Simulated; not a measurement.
Input for the program (plane-wave DFT, PAW):

```yaml
crystal:
  lattice:
    - [2.8729293957, 1.6586865599, 3.7581484986]
    - [-2.8729293957, 1.6586865599, 3.7581484986]
    - [0.0, -3.3173731199, 3.7581484986]
  atoms:
    - { symbol: B, position: [0.1844198926, 0.7162776812, 0.1844198926] }
    - { symbol: B, position: [0.1844198926, 0.1844198926, 0.7162776812] }
    - { symbol: B, position: [0.7162776812, 0.1844198926, 0.1844198926] }
    - { symbol: B, position: [0.2837223188, 0.8155801074, 0.8155801074] }
    - { symbol: B, position: [0.8155801074, 0.2837223188, 0.8155801074] }
    - { symbol: B, position: [0.8155801074, 0.8155801074, 0.2837223188] }
    - { symbol: B, position: [0.0147145577, 0.3266971287, 0.0147145577] }
    - { symbol: B, position: [0.0147145577, 0.0147145577, 0.3266971287] }
    - { symbol: B, position: [0.3266971287, 0.0147145577, 0.0147145577] }
    - { symbol: B, position: [0.6733028713, 0.9852854423, 0.9852854423] }
    - { symbol: B, position: [0.9852854423, 0.6733028713, 0.9852854423] }
    - { symbol: B, position: [0.9852854423, 0.9852854423, 0.6733028713] }
    - { symbol: P, position: [0.4049086722, 0.4049086722, 0.4049086722] }
    - { symbol: P, position: [0.5950913278, 0.5950913278, 0.5950913278] }
basis:
  ecutwfc: 500
kpoints:
  mp_grid: { grid: [6, 6, 6] }
hamiltonian:
  xc: r2scan
scf:
  occupations: { method: gaussian, width: 0.02 }
output:
  forces: true
  stress: true
  eigenvalues: true
  write_density: true
  write_potential: true
  elf: true
  volumetric_format: npy
relax:
  adjacent_minimum: "off"
  f_tol: 0.01
  max_steps: 30
  cell: { stress_tol: 0.1, fix: [volume] }
```

Run as
```bash
dft run input.yaml --threads 4 --pin off --max-ram 10240MiB --backend cpu --events-out ev --progress --plain --runs-dir out
```

Theory: DFT r2SCAN, scalar-relativistic, plane waves, PAW.

Part of what the program printed, abridged:

```
Pseudopotentials: kind: paw
Pseudopotential: B, paw, valence charge 3, recommended cutoff 500 eV (meta_gga)
Pseudopotential: P, paw, valence charge 5, recommended cutoff 500 eV (meta_gga)
Functional definition: r2SCAN
Crystal: 14 atoms, lattice volume = 107.452 Å³
Basis set: ecut = 500 eV, 2719 PW (Γ), exchange–correlation on 160×160×160 points (64 copies of the dense FFT grid, shifted against one another)
Bands: 37, of which v1, the nominal top of the filled ones, is band 23 counted from 1 (22 counted from 0)
Symmetry: 12 space group operations
Space group: R-3m (ITA 166), of the structure as read, at distance tolerance 4.8e-5 Å
k-points: 32 of 216
Initial density: superposition of atomic densities (neutral atoms: chi_scale 0, normalization atom), corrected by the library's trained network
Initial wavefunctions: pseudopotential atomic-orbital guess
Functional: x = r2scan, c = r2scan; τ floored in thin density (d = 2e-4 eV/Å³)
SCF iter   1: F=—  HF=-3399.882776 eV  |F-HF|=—  |Δ(HF+E_count)|=         —  Δρ=9.10e-3  dr2=2.11e-1  dr2_τ=2.32e0  ethr=1.77e-3  ⟨swp⟩=7.2  Hψ=6594  notcnv=0  defer=42
SCF iter   2: F=—  HF=-3400.170940 eV  |F-HF|=—  |Δ(HF+E_count)|=   2.88e-1  Δρ=5.23e-3  dr2=4.76e-2  dr2_τ=5.66e-4  ethr=4.60e-4  ⟨swp⟩=3.0  Hψ=2540  notcnv=0  defer=233
SCF iter   3: F=—  HF=-3400.159341 eV  |F-HF|=—  |Δ(HF+E_count)|=   1.16e-2  Δρ=8.52e-4  dr2=5.83e-4  dr2_τ=1.15e-4  ethr=1.03e-4  ⟨swp⟩=3.0  Hψ=1892  notcnv=0  defer=233
SCF iter   4: F=—  HF=-3400.159465 eV  |F-HF|=—  |Δ(HF+E_count)|=   1.24e-4  Δρ=2.57e-4  dr2=4.95e-5  dr2_τ=2.28e-6  ethr=1.27e-6  ⟨swp⟩=2.0  Hψ=1632  notcnv=0  defer=233
SCF iter   5: F=—  HF=-3400.159490 eV  |F-HF|=—  |Δ(HF+E_count)|=   2.51e-5  Δρ=4.62e-5  dr2=1.68e-6  dr2_τ=1.07e-7  ethr=1.08e-7  ⟨swp⟩=2.7  Hψ=1939  notcnv=0  defer=233
SCF iter   6: F=-3400.159492 eV  HF=-3400.159492 eV  |F-HF|=1.20e-8  |Δ(HF+E_count)|=   1.54e-6  Δρ=7.99e-6  dr2=5.18e-8  dr2_τ=9.87e-9  ethr=2.17e-10  ⟨swp⟩=16.1  Hψ=10194  notcnv=0
SCF 1 converged in 6 iterations: F = -3400.159492 eV  dr2 = 5.18e-8
relax step   1: F+E_penalty+E_count = -3400.15949198 eV  Δ(F+E_penalty+E_count) = +0.000e0 eV  max|allowed force component| = 1.400e-1 eV/Å  Δτ_max = 0.0000 Å  P = +33.520 GPa  Ω = 107.452 Å³  fix = [volume]  reactions: volume +33.520 GPa (6 SCF iters, dr2 threshold 1.00e-7 eV, accepted)
Initial density: handed on by an earlier stage of this run
Initial wavefunctions: those handed on with the density
SCF iter   1: F=—  HF=-3400.162602 eV  |F-HF|=—  |Δ(HF+E_count)|=         —  Δρ=6.79e-4  dr2=7.95e-4  dr2_τ=2.43e-4  ethr=2.02e-6  ⟨swp⟩=4.0  Hψ=4876  notcnv=0
SCF iter   2: F=—  HF=-3400.162569 eV  |F-HF|=—  |Δ(HF+E_count)|=   3.32e-5  Δρ=3.13e-4  dr2=1.26e-4  dr2_τ=2.27e-6  ethr=1.73e-6  ⟨swp⟩=2.4  Hψ=1835  notcnv=0
SCF iter   3: F=—  HF=-3400.162545 eV  |F-HF|=—  |Δ(HF+E_count)|=   2.36e-5  Δρ=5.71e-5  dr2=1.81e-6  dr2_τ=6.01e-8  ethr=2.75e-7  ⟨swp⟩=2.0  Hψ=1658  notcnv=0
SCF iter   4: F=-3400.162546 eV  HF=-3400.162546 eV  |F-HF|=2.64e-8  |Δ(HF+E_count)|=   9.89e-7  Δρ=8.42e-6  dr2=5.14e-8  dr2_τ=2.31e-9  ethr=2.66e-9  ⟨swp⟩=13.1  Hψ=9791  notcnv=0
SCF 2 converged in 4 iterations: F = -3400.162546 eV  dr2 = 5.14e-8
relax step   2: F+E_penalty+E_count = -3400.16254645 eV  Δ(F+E_penalty+E_count) = -3.054e-3 eV  max|allowed force component| = 7.045e-2 eV/Å  Δτ_max = 0.0037 Å  P = +33.295 GPa  Ω = 107.452 Å³  energy of the carried Pulay correction = +8.630e-18 eV  fix = [volume]  reactions: volume +33.295 GPa (4 SCF iters, dr2 threshold 1.22e-6 eV, accepted)
SCF iter   1: F=—  HF=-3400.163200 eV  |F-HF|=—  |Δ(HF+E_count)|=         —  Δρ=4.15e-4  dr2=2.72e-4  dr2_τ=8.74e-5  ethr=6.31e-7  ⟨swp⟩=3.1  Hψ=4519  notcnv=0
SCF iter   2: F=—  HF=-3400.163161 eV  |F-HF|=—  |Δ(HF+E_count)|=   3.86e-5  Δρ=2.03e-4  dr2=4.96e-5  dr2_τ=5.18e-7  ethr=5.92e-7  ⟨swp⟩=2.2  Hψ=1705  notcnv=0
SCF iter   3: F=—  HF=-3400.163147 eV  |F-HF|=—  |Δ(HF+E_count)|=   1.41e-5  Δρ=2.87e-5  dr2=5.88e-7  dr2_τ=2.57e-8  ethr=1.08e-7  ⟨swp⟩=2.2  Hψ=1654  notcnv=0
SCF iter   4: F=-3400.163147 eV  HF=-3400.163147 eV  |F-HF|=4.94e-9  |Δ(HF+E_count)|=   3.57e-8  Δρ=3.72e-6  dr2=1.19e-8  dr2_τ=5.21e-10  ethr=6.74e-10  ⟨swp⟩=12.5  Hψ=9061  notcnv=0
SCF 3 converged in 4 iterations: F = -3400.163147 eV  dr2 = 1.19e-8
relax step   3: F+E_penalty+E_count = -3400.16314737 eV  Δ(F+E_penalty+E_count) = -6.009e-4 eV  max|allowed force component| = 1.676e-2 eV/Å  Δτ_max = 0.0022 Å  P = +33.197 GPa  Ω = 107.452 Å³  fix = [volume]  reactions: volume +33.197 GPa (4 SCF iters, dr2 threshold 3.10e-7 eV, accepted)
SCF iter   1: F=—  HF=-3400.163198 eV  |F-HF|=—  |Δ(HF+E_count)|=         —  Δρ=1.17e-4  dr2=1.52e-5  dr2_τ=5.11e-6  ethr=3.33e-8  ⟨swp⟩=2.0  Hψ=4161  notcnv=0
SCF iter   2: F=—  HF=-3400.163195 eV  |F-HF|=—  |Δ(HF+E_count)|=   2.73e-6  Δρ=6.21e-5  dr2=3.86e-6  dr2_τ=2.17e-8  ethr=3.30e-8  ⟨swp⟩=1.3  Hψ=1318  notcnv=0
SCF iter   3: F=-3400.163194 eV  HF=-3400.163194 eV  |F-HF|=2.18e-9  |Δ(HF+E_count)|=   1.32e-6  Δρ=3.58e-6  dr2=1.18e-8  dr2_τ=3.14e-9  ethr=1.20e-10  ⟨swp⟩=10.5  Hψ=9236  notcnv=0
SCF 4 converged in 3 iterations: F = -3400.163194 eV  dr2 = 1.18e-8
relax step   4: F+E_penalty+E_count = -3400.16319366 eV  Δ(F+E_penalty+E_count) = -4.628e-5 eV  max|allowed force component| = 3.496e-3 eV/Å  Δτ_max = 0.0005 Å  P = +33.184 GPa  Ω = 107.452 Å³  fix = [volume]  reactions: volume +33.184 GPa (3 SCF iters, dr2 threshold 5.53e-8 eV, accepted)
Initial wavefunctions: pseudopotential atomic-orbital guess (no wavefunctions were taken with the density)
SCF iter   1: F=—  HF=-3400.163196 eV  |F-HF|=—  |Δ(HF+E_count)|=         —  Δρ=4.68e-6  dr2=1.24e-8  dr2_τ=3.85e-9  ethr=5.79e-7  ⟨swp⟩=3.4  Hψ=9887  notcnv=0
SCF iter   2: F=—  HF=-3400.163196 eV  |F-HF|=—  |Δ(HF+E_count)|=   3.05e-7  Δρ=2.66e-6  dr2=4.62e-9  dr2_τ=4.90e-10  ethr=2.71e-11  ⟨swp⟩=3.1  Hψ=2612  notcnv=0
SCF iter   3: F=-3400.163196 eV  HF=-3400.163196 eV  |F-HF|=1.36e-12  |Δ(HF+E_count)|=   9.05e-9  Δρ=4.67e-7  dr2=2.82e-10  dr2_τ=6.29e-11  ethr=1.22e-12  ⟨swp⟩=6.0  Hψ=6903  notcnv=0
SCF 5 converged in 3 iterations: F = -3400.163196 eV  dr2 = 2.82e-10
SCF converged after 3 iterations
Free energy (F): -3400.163196 eV
Harris-Foulkes:  -3400.163196 eV  (|F-HF|=1.36e-12)
Internal energy: -3400.163196 eV  (E = F + TS)
E sigma→0 (E₀):  -3400.163196 eV
Fermi energy:    10.634417 eV
--- Per-component energies (eV) ---
  E_band       = 137.381167
  E_kinetic    = 786.374928
  E_local      = -491.055166  (includes V_loc(G=0)·N_el)
  E_nonlocal   = 206.628785
  E_hartree    = 154.624055
  E_xc         = -512.895128
  E_vxc        = -652.835775  (∫ρ·V_xc dr)
  E_paw        = -2115.174338  (= ΣΔE_a)
  E_vpaw       = -51.484267  (= ΣTr[D̂ρ^β])
  E_aug_tail   = -0.000020  (compensation charges beyond the density's cutoff)
  E_vtau       = 30.504536  (kinetic-family band-sum trace: ∫τ·v_τ [+ j·A + Jᵃ·Aᵃ] dr)
  E_ewald      = -1428.263323
  E_core_change = -0.402989  (= ΣΔE_core)
  E_smearing   =  0.000000  (= −TS)
--- Forces (eV/Å), atoms counted from 1 ---
  atom   1  B      0.00072695    -0.00041971    -0.00004955
  atom   2  B      0.00000000     0.00083941    -0.00004955
  atom   3  B     -0.00072695    -0.00041971    -0.00004955
  atom   4  B      0.00072695     0.00041971     0.00004955
  atom   5  B     -0.00072695     0.00041971     0.00004955
  atom   6  B      0.00000000    -0.00083941     0.00004955
  atom   7  B      0.00300802    -0.00173668    -0.00120723
  atom   8  B      0.00000000     0.00347336    -0.00120723
  atom   9  B     -0.00300802    -0.00173668    -0.00120723
  atom  10  B      0.00300802     0.00173668     0.00120723
  atom  11  B     -0.00300802     0.00173668     0.00120723
  atom  12  B      0.00000000    -0.00347336     0.00120723
  atom  13  P      0.00000000     0.00000000    -0.00233287
  atom  14  P      0.00000000     0.00000000     0.00233287
--- Stress (GPa, compression-positive) ---
       33.172706       0.000000       0.000000
        0.000000      33.172706       0.000000
        0.000000       0.000000      33.207158
  P = ⅓ Tr σ = 33.1842 GPa (331.842 kbar)
--- Band table (eV; the first three rows and the last of 32) ---
  k-point 0: bands = ["-7.5174", "-3.8224", "-2.0813", "-2.0813", "-1.7416", "-0.3703", "0.6532", "0.6532", "2.0545", "2.0545", "2.7642", "3.2493", "3.5086", "3.5086", "4.7094", "6.5020", "6.5020", "6.7059", "7.4488", "8.7697", "8.7697", "9.2584", "9.2584", "14.0489", "14.0489", "14.0705", "14.7533", "15.3869", "15.3869", "18.0212", "18.2791", "18.3877", "18.6644", "18.6644", "19.0601", "19.0601", "19.2190"]
  k-point 1: bands = ["-7.3887", "-4.2522", "-2.0846", "-1.9528", "-1.7239", "-0.7484", "0.8074", "1.0892", "1.6185", "2.3310", "2.7689", "2.8484", "4.1808", "4.5527", "5.1575", "5.6054", "6.0266", "6.7340", "7.8497", "8.3012", "8.5640", "8.7972", "9.2818", "13.6081", "14.0320", "14.5522", "14.9562", "15.5555", "15.8170", "17.2201", "17.2499", "17.5474", "18.5755", "18.5953", "19.0317", "19.4277", "19.6606"]
  k-point 2: bands = ["-7.0405", "-5.0527", "-2.0822", "-2.0128", "-1.3637", "-1.2181", "0.7653", "1.1162", "1.6055", "2.4193", "3.5003", "3.9456", "4.1678", "4.6845", "5.5159", "6.0217", "6.2053", "6.9887", "7.1227", "7.2349", "7.9117", "8.2056", "9.2868", "12.6625", "13.8367", "14.2171", "14.8799", "16.0737", "16.3716", "16.8633", "17.5226", "17.5574", "18.2565", "18.5106", "19.2880", "19.4053", "19.7185"]
  k-point 31: bands = ["-6.5884", "-4.6186", "-2.4221", "-2.4221", "-2.3472", "-2.2849", "0.0062", "0.0062", "3.2119", "3.2119", "3.5207", "4.5791", "5.7534", "5.7534", "5.9635", "5.9635", "6.5983", "7.4035", "7.9422", "7.9422", "8.3448", "8.3448", "9.1293", "12.9533", "13.4500", "13.8465", "14.1974", "14.1974", "15.2634", "15.2634", "16.0775", "16.0775", "17.0351", "17.0351", "17.0615", "17.1249", "19.8268"]
--- Relaxed structure (4 steps of the walk, 4 accepted, 1 SCFs on fresh bases) ---
  F+E_penalty+E_count = -3400.16319604 eV   max|allowed force component| = 3.473e-3 eV/Å   (the final SCF, on the basis selected at the relaxed cell)
  cell:  # Å, volume = 107.4520 Å³
    - [2.87639724, 1.66068872, 3.74909214]
    - [-2.87639724, 1.66068872, 3.74909214]
    - [0.0, -3.32137744, 3.74909214]
  atoms:
    - { symbol: B, position: [0.18454153, 0.71598472, 0.18454153] }
    - { symbol: B, position: [0.18454153, 0.18454153, 0.71598472] }
    - { symbol: B, position: [0.71598472, 0.18454153, 0.18454153] }
    - { symbol: B, position: [0.28401527, 0.81545846, 0.81545846] }
    - { symbol: B, position: [0.81545846, 0.28401527, 0.81545846] }
    - { symbol: B, position: [0.81545846, 0.81545846, 0.28401527] }
    - { symbol: B, position: [0.01549205, 0.32666252, 0.01549205] }
    - { symbol: B, position: [0.01549205, 0.01549205, 0.32666252] }
    - { symbol: B, position: [0.32666252, 0.01549205, 0.01549205] }
    - { symbol: B, position: [0.67333747, 0.98450794, 0.98450794] }
    - { symbol: B, position: [0.98450794, 0.67333747, 0.98450794] }
    - { symbol: B, position: [0.98450794, 0.98450794, 0.67333747] }
    - { symbol: P, position: [0.40472103, 0.40472103, 0.40472103] }
    - { symbol: P, position: [0.59527896, 0.59527896, 0.59527896] }
```

The relaxation met its thresholds.

It took 23 s on 4 threads of Intel(R) Xeon(R) Processor @ 2.70GHz (shared host), peak memory 0.8 GiB.